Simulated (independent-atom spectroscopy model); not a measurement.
# Rb₂PtC₂: microprobe k-ratios

Material: Rb₂PtC₂, density 4.967 g/cm³ (from a cell in the Crystallography Open Database). Simulated microprobe data: single-scattering Monte Carlo (8000 tracks, Dirac elastic cross sections, Joy-Luo stopping), k-ratios against notional pure-element standards, absorption on the way out, no fluorescence or Coster-Kronig feeding. H to Be give no line. Absorption of lines under 1 keV comes from tables that are poor there, so their k-ratios are uncertain by tens of per cent; lines near an edge of the matrix are ill-defined too.

Beam 10 keV at normal incidence, take-off angle 40°.

```tsv
line	mass share (%)	k-ratio	k / mass fraction	escaping fraction	mean depth (nm)
Rb Lα	43.8	0.442	1.01	0.85	190
Pt Mα	50.0	0.393	0.79	0.78	180
C Kα	6.2	0.0202	0.33	0.14	210
```

Run: 0.50 s of CPU time on 1 thread of Intel(R) Xeon(R) Processor @ 2.60GHz (shared host), peak memory 0.87 GiB. The time includes the standards where they had not yet been cached.
